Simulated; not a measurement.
# SnS (F-43m): reference runs

How does SnS come out in PBE? The cell is run as given and disturbed.

Everything below comes from runs of the program. Logs are shortened: lines on timing, memory, paths and dates and some standing lists are left out, and cuts for length are marked.

### 1 The structure

Symmetry: F-43m, No. 216, cubic system. Conventional cell: a = 6.530 Å, b = 6.530 Å, c = 6.530 Å, α = 90.00°, β = 90.00°, γ = 90.00°. Around Sn (site symmetry -43m) lie 4 S at 2.83 Å. S (site symmetry -43m) has 4 Sn at 2.83 Å as nearest neighbours.

Measurements of this composition are mostly on another form, of space group No. 62.

### 2 Single point, PBE

input.yaml reads:

```yaml
crystal:
  lattice:
    - [0.0, 3.265142, 3.265142]
    - [3.265142, 0.0, 3.265142]
    - [3.265142, 3.265142, 0.0]
  atoms:
    - { symbol: Sn, position: [0.0, 0.0, 0.0] }
    - { symbol: S, position: [0.25, 0.25, 0.25] }
kpoints:
  mp_grid: { grid: [7, 7, 7] }
scf:
  occupations: { method: fermi_dirac, width: 0.05 }
hamiltonian:
  xc: pbe
  pseudopotentials: { kind: all_electron, lapw: { basis_error: 0.001 } }
output:
  forces: true
  stress: true
  eigenvalues: true
  populations: true
```

Potentials or basis: all-electron LAPW, scalar-relativistic.

Command:

```sh
dft run input.yaml --threads 1 --pin off --max-ram 3072MiB --backend cpu --events-out ev --progress --plain --runs-dir out
```

The log of the run:

```text
Warning: RAYON_NUM_THREADS=1 ignored (pool sized by the plan → 1); use --threads N
Sn: projections on atomic orbitals take those of the free atom 1s2 2s2 2p6 3s2 3p6 3d10 4s2 4p6 4d10 5s2 5p2, of charge +0.00 (hamiltonian.pseudopotentials.projection_atoms)
S: projections on atomic orbitals take those of the free atom 1s2 2s2 2p6 3s2 3p4, of charge +0.00 (hamiltonian.pseudopotentials.projection_atoms)
LAPW: plane waves up to 7.084 Å⁻¹, error target 1.0e-3 eV per atom; small_component_spin mean_spin; S in spheres of 1.255 Å, 14 of its electrons in bands, Dirac shells []; Sn in spheres of 1.573 Å, 22 of its electrons in bands, Dirac shells [] (how accurate: hamiltonian.pseudopotentials.lapw.basis_error, Limitations)
Engine: dft, aarch64-unknown-linux-gnu
Pseudopotentials: kind: all_electron
Pseudopotential: Sn, LAPW, valence charge 22, lapw/all_electron/scalar/gaussian/Sn, Koelling and Harmon's equation, gaussian nucleus
Pseudopotential: S, LAPW, valence charge 14, lapw/all_electron/scalar/gaussian/S, Koelling and Harmon's equation, gaussian nucleus
Functional definition: PBE
  parameter kappa = 0.804
  parameter beta = 0.06672455060314922
  exchange = pbe_x(kappa = kappa, mu = beta*pi^2/3)
  correlation = pbe_c(beta = beta)
Crystal: 2 atoms, lattice volume = 69.620 Å³
Basis set: ecut = 191.17388571510446 eV, 411 PW (Γ), exchange–correlation at level 2
Bands: 22, of which v1, the nominal top of the filled ones, is band 18 counted from 1 (17 counted from 0)
Symmetry: 24 space group operations
Space group: F-43m (ITA 216), of the structure as read, at distance tolerance 4.1e-5 Å
k-points: 20 of 343 (time reversal used)
Non-local potential: Sn, projectors of the file, none
Non-local potential: S, projectors of the file, none
Initial density: superposition of atomic densities (chi_scale 0.1, normalization cell, long waves kept (reshape's long-wave potential 0.00 eV rms))
Initial wavefunctions: plane waves of lowest kinetic energy (no species holds an atomic orbital)
Functional: x = pbe(κ = 0.804, μ = 0.2195149727645171), c = pbe(β = 0.06672455060314922)
iter 1 solved again at ethr=5.15e-3 eV; its pass at ethr=1.00e-1 eV (dr2=1.85e0 eV) is discarded
SCF iter   1: F=—  HF=-178953.050226 eV  |F-HF|=—  |Δ(HF+E_count)|=         —  Δρ=3.19e-2  dr2=1.85e0  ethr=5.15e-3  ⟨swp⟩=2.0  Hψ=2933  notcnv=0
preconditioner: auto → none  [insulator: Δε(μ)=1.132 eV  Ē_g=16.817 eV  σ=0.050 eV  W_gap=1.00  n_scr=14 (ndim 8)  ℏωp=19.9 eV  f_vac=0.184  D(μ)=0.00/eV (n_scr^D=0)  ε∞_Penn≈2.4]
SCF iter   2: F=—  HF=-178952.621660 eV  |F-HF|=—  |Δ(HF+E_count)|=   4.29e-1  Δρ=1.60e-2  dr2=3.20e-1  ethr=5.15e-3  ⟨swp⟩=3.0  Hψ=1467  notcnv=0
SCF iter   3: F=—  HF=-178952.464022 eV  |F-HF|=—  |Δ(HF+E_count)|=   1.58e-1  Δρ=4.85e-3  dr2=3.37e-2  ethr=8.90e-4  ⟨swp⟩=2.6  Hψ=1416  notcnv=0
iter 4 solved again at ethr=7.49e-6 eV; its pass at ethr=9.37e-5 eV (dr2=2.69e-3 eV) is discarded
SCF iter   4: F=—  HF=-178952.465007 eV  |F-HF|=—  |Δ(HF+E_count)|=         —  Δρ=1.31e-3  dr2=2.71e-3  ethr=7.49e-6  ⟨swp⟩=2.0  Hψ=2304  notcnv=0
the basis was enlarged: its passes take 117.3 KiB over the memory plan, 1 of 1 planned eigensolver slots
SCF iter   5: F=—  HF=-178952.463841 eV  |F-HF|=—  |Δ(HF+E_count)|=   1.17e-3  Δρ=5.74e-4  dr2=5.51e-4  ethr=7.49e-6  ⟨swp⟩=2.0  Hψ=1322  notcnv=0
SCF iter   6: F=—  HF=-178952.463661 eV  |F-HF|=—  |Δ(HF+E_count)|=   1.80e-4  Δρ=4.74e-5  dr2=3.77e-6  ethr=1.53e-6  ⟨swp⟩=2.0  Hψ=1321  notcnv=0
SCF iter   7: F=—  HF=-178952.463662 eV  |F-HF|=—  |Δ(HF+E_count)|=   1.32e-6  Δρ=1.26e-5  dr2=2.60e-7  ethr=1.05e-8  ⟨swp⟩=3.0  Hψ=1373  notcnv=0
SCF iter   8: F=-178952.463663 eV  HF=-178952.463663 eV  |F-HF|=2.01e-9  |Δ(HF+E_count)|=   1.73e-7  Δρ=1.79e-6  dr2=5.82e-9  ethr=7.22e-10  ⟨swp⟩=3.0  Hψ=1406  notcnv=0
SCF 1 converged in 8 iterations: F = -178952.463663 eV  dr2 = 5.82e-9
SCF converged after 8 iterations
Free energy (F): -178952.463663 eV
Harris-Foulkes:  -178952.463663 eV  (|F-HF|=2.01e-9)
Internal energy: -178952.462984 eV  (E = F + TS)
E sigma→0 (E₀):  -178952.463323 eV
Entropy (-TS):   -0.000679 eV (-0.339 meV/atom)
Fermi energy:    6.291177 eV
--- Per-component energies (eV) ---
  E_band       = -2130.086771
  E_kinetic    = 187694.180117
  E_xc         = -5193.701251
  E_electrostatic = -361452.941849  (all electrons and nuclei)
  E_smearing   = -0.000679  (= −TS)
  E_closure    = 0.000000  (closes the sum)
  E_atoms      = -178944.192787  (free atoms, spherical and without spin; not in F)
  Σ components = -178952.463663   (vs F -178952.463663, Δ=0.00e0)
  Basis errors (estimates in eV, not in F): energy 4.1e-4 per atom: plane waves 3.9e-4 (2.3e-4 summed), levels above the bands 4.6e-58, relativity 2.9e-8, radial functions 2.2e-5, core shells 9.8e-10; eigenvalues (radial functions only) 6.3e-6; not estimated: angular momenta, meshes, grids; target (lapw.basis_error) 1.0e-3; muffin-tin radii S 1.255 Å, Sn 1.573 Å
--- Forces (eV/Å), atoms counted from 1 ---
  atom   1  Sn     0.00000000    -0.00000000     0.00000000
  atom   2  S     -0.00000000     0.00000000    -0.00000000
  max |Σ_I F_I| component: 5.55e-17 eV/Å
--- Stress (GPa, compression-positive) ---
       -0.063840      -0.000000      -0.000000
       -0.000000      -0.063840       0.000000
       -0.000000       0.000000      -0.063840
  P = ⅓ Tr σ = -0.0638 GPa (-0.638 kbar)
--- Band table (eV; the first three rows and the last of 20) ---
  k-point 0: bands = ["-199.1783", "-143.9571", "-143.9571", "-143.9571", "-123.4401", "-79.2254", "-79.2254", "-79.2254", "-15.4483", "-15.4483", "-15.4483", "-15.4361", "-15.4361", "-6.7499", "1.2337", "3.8462", "3.8462", "3.8462", "8.0364", "8.0364", "8.0364", "11.6745"]
  k-point 1: bands = ["-199.1783", "-143.9571", "-143.9571", "-143.9571", "-123.4401", "-79.2254", "-79.2254", "-79.2254", "-15.4489", "-15.4475", "-15.4475", "-15.4360", "-15.4360", "-6.6614", "0.7414", "3.7422", "3.7422", "4.1025", "7.9778", "8.2227", "8.2227", "12.4246"]
  k-point 2: bands = ["-199.1783", "-143.9571", "-143.9571", "-143.9571", "-123.4401", "-79.2254", "-79.2254", "-79.2254", "-15.4504", "-15.4460", "-15.4460", "-15.4355", "-15.4355", "-6.4427", "-0.1302", "3.5364", "3.5364", "4.2682", "8.4319", "8.5510", "8.5510", "13.0435"]
  k-point 19: bands = ["-199.1783", "-143.9571", "-143.9571", "-143.9571", "-123.4401", "-79.2254", "-79.2254", "-79.2254", "-15.4540", "-15.4435", "-15.4403", "-15.4369", "-15.4344", "-6.0257", "-1.0276", "2.2883", "2.7308", "6.0528", "7.9842", "8.7787", "10.3865", "11.5891"]
--- Löwdin populations: 2 sites ---
  site symbol       q [e]
     0     Sn     49.5272
     1      S     16.4153
  spilling = 0.000871 (of n_electrons = 66.000000)
```

Wall time 9.2 s (1 thread of Arm Neoverse V1, shared host); peak memory 0.25 GiB.

Results:

```yaml
Free_energy: -178952.4637 eV
Pressure: -0.1 GPa
Band_gap_on_the_k_mesh: 0.40 eV, indirect (least direct gap 0.81 eV)
Loewdin_charges: Sn +0.47; S -0.42 e
```

Levels at points of the mesh, in eV from the valence-band top:
| k point | band 15 | band 16 | band 17 | band 18 | band 19 | band 20 | band 21 | band 22 |
| --- | --- | --- | --- | --- | --- | --- | --- | --- |
| (0.00, 0.00, 0.00) | -4.82 | -2.21 | -2.21 | -2.21 | 1.98 | 1.98 | 1.98 | 5.62 |

Caveat: spin-orbit coupling is left out, which moves the levels of the heavy elements; an odd mesh through Γ misses points on the zone boundary, where band edges often lie.

### 3 Single point, PBE (atoms moved at random, drawn with an rms of 0.05 Å)

Changes to input.yaml since step 2:

```diff
@@ -6,4 +6,4 @@
   atoms:
-    - { symbol: Sn, position: [0.0, 0.0, 0.0] }
-    - { symbol: S, position: [0.25, 0.25, 0.25] }
+    - { symbol: Sn, position: [-0.00702, 0.001723, -0.000284] }
+    - { symbol: S, position: [0.2619, 0.247665, 0.250687] }
 kpoints:
```

Potentials or basis: all-electron LAPW, scalar-relativistic.

Command:

```sh
dft run input.yaml --threads 1 --pin off --max-ram 3072MiB --backend cpu --events-out ev --progress --plain --runs-dir out
```

Wall time 68 s (1 thread of Arm Neoverse V1, shared host); peak memory 0.49 GiB.

It converged, with:

```yaml
Free_energy: -178952.4569 eV
Pressure: 0.0 GPa
Largest_force: 0.166 eV/Å
Band_gap_on_the_k_mesh: 0.35 eV, indirect (least direct gap 0.80 eV)
Loewdin_charges: Sn +0.47; S -0.42 e
```

Forces in eV/Å, atoms in the order of the input:
```
Sn  -0.029  0.131  0.098
S    0.029 -0.131 -0.098
```

Stress tensor (GPa, compression positive):
```
-0.02 -0.26 -0.35
-0.26 -0.03  0.05
-0.35  0.05 -0.02
```

Levels at points of the mesh, in eV from the valence-band top:
| k point | band 14 | band 15 | band 16 | band 17 | band 18 | band 19 | band 20 | band 21 | band 22 |
| --- | --- | --- | --- | --- | --- | --- | --- | --- | --- |
| (0.00, 0.00, 0.00) | -12.86 | -4.87 | -2.43 | -2.23 | -2.12 | 1.83 | 1.91 | 2.08 | 5.57 |

Caveat: spin-orbit coupling is left out, which moves the levels of the heavy elements; an odd mesh through Γ misses points on the zone boundary, where band edges often lie.
